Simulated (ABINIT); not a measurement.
Runs of ABINIT 10.8.3 (patched build) on NbC (Niobocarbide). Symmetry: Fm-3m, No. 225, cubic system. The conventional cell has a = 4.469 Å, b = 4.469 Å, c = 4.469 Å, α = 90.00°, β = 90.00°, γ = 90.00°. Nb (site symmetry m-3m) is surrounded by 6 C at 2.23 Å. C (site symmetry m-3m) has 6 Nb at 2.23 Å as nearest neighbours. 

```csv
task,level,potentials or basis,spin,k mesh,cutoff (eV),fine-grid cutoff,dispersion computed by,mesh quality,gap on the mesh (eV),pressure (GPa)
band structure,PBEsol,JTH PAW PBE v2.0,"SOC, no magnetisation",10 × 10 × 10,517,1034.03 eV,-,not flagged,none,(a)
band structure,BLYP,JTH PAW PBE v2.0,off,10 × 10 × 10,517,1034.03 eV,-,not flagged,none,13.4
band structure,SOGGA,JTH PAW PBE v2.0,"SOC, no magnetisation",10 × 10 × 10,517,1034.03 eV,-,not flagged,none,(b)
single point,PBEsol,JTH PAW PBE v2.0,off,4 × 4 × 4,517,1034.03 eV,-,coarse,none,-2.9
single point,LDA,JTH PAW LDA v2.0,off,4 × 4 × 4,544,1088.46 eV,-,coarse,none,-8.0
band structure,revPBE,JTH PAW PBE v2.0,"SOC, no magnetisation",10 × 10 × 10,517,1034.03 eV,-,not flagged,none,5.3
```

Alike in all rows: cell as given; smearing fermi-dirac 0.05 eV.

Question: Estimate the missing entries.

Answer: (a) -4.5; (b) -6.9.

Caveats: some runs use coarse meshes; the PAW data sets were made with another functional, which shifts forces and pressure a little (some runs).

A k mesh can miss the band edges, and rows without SOC leave out spin-orbit coupling on Nb.

A gap of «none» marks a metal or a gap under the smearing width.

Runs at the PBE level aren't shown here.

Wall-clock times with 2 atoms in the input: LDA single point, 2.9 s; PBEsol single point, 7.9 s; BLYP band structure, 24 s; revPBE band structure with spin-orbit coupling, 99 s; SOGGA band structure with spin-orbit coupling, 1.7 min; PBEsol band structure with spin-orbit coupling, 2.1 min. They ran on one thread of Arm Neoverse V2. Launch command: `abinit run.abi > log 2>&1`. Each time covers all that its run computed. The hosts were shared with other jobs.
